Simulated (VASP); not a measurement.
Runs of VASP 6.6.1 on BaO2. It takes space group I4/mmm (No. 139, tetragonal). Conventional cell: a = 3.802 Å, b = 3.802 Å, c = 6.779 Å, α = 90.00°, β = 90.00°, γ = 90.00°. Around Ba (site symmetry 4/mmm) lie 10 O at 2.65 to 2.79 Å. O (site symmetry 4mm) has 1 O at 1.48 Å as nearest neighbours. 

| task | level | potentials or basis | spin | cell | k mesh | cutoff (eV) | gap on the mesh (eV) | pressure (GPa) | relaxed volume (Å³/atom) | largest force (eV/Å) |
| --- | --- | --- | --- | --- | --- | --- | --- | --- | --- | --- |
| band structure | LDA | VASP PAW LDA potentials, release 64 (Ba_sv, O) | SOC, no magnetisation | as given | 7 × 7 × 7 | 520 | - | (c) | - | 0.27 |
| relaxation of cell and atoms | PBEsol | VASP PAW PBE potentials, release 64 (Ba_sv, O) | off | relaxed | 10 × 10 × 10 | 600 | (a) | 0.0 | (b) | 0.02 |
| band structure | LDA | VASP PAW LDA potentials, release 64 (Ba_sv, O) | off | as given | 10 × 10 × 10 | 520 | 1.93 | - | - | - |
| relaxation of cell and atoms | LDA | VASP PAW LDA potentials, release 64 (Ba_sv, O) | off | relaxed | 10 × 10 × 10 | 600 | 1.87 | 0.1 | 15.84 | 0.01 |
| band structure | PBEsol | VASP PAW PBE potentials, release 64 (Ba_sv, O) | off | as given | 10 × 10 × 10 | 520 | 1.99 | 0.5 | - | 0.03 |

Alike in all rows: smearing fermi-dirac 0.05 eV.

Q: Estimate the missing entries.

A: (a) 2.00; (b) 16.44; (c) -2.7.

Caveats: spin-orbit coupling is left out, which moves the levels of the heavy elements (some runs); the PAW data sets were made with another functional, which shifts forces and pressure a little (some runs).

A k mesh can miss the band edges, and rows without SOC leave out spin-orbit coupling on Ba.

Runs at the PBE level aren't shown here.

Wall time of the runs with 3 atoms in the input: PBEsol band structure, 2 min; LDA band structure, 2.3 min; PBEsol cell relaxation, 5.1 min; LDA band structure with spin-orbit coupling, 7.2 min; LDA cell relaxation, 11 min. They ran on one MPI rank of Intel Xeon Platinum 8259CL (Skylake/Cascade Lake). Launch command of the longest: `mpirun -np 1 vasp_std > vasp.out`. The times give a sense of scale, and aren't a controlled comparison. The hosts were shared, so the times are rough.
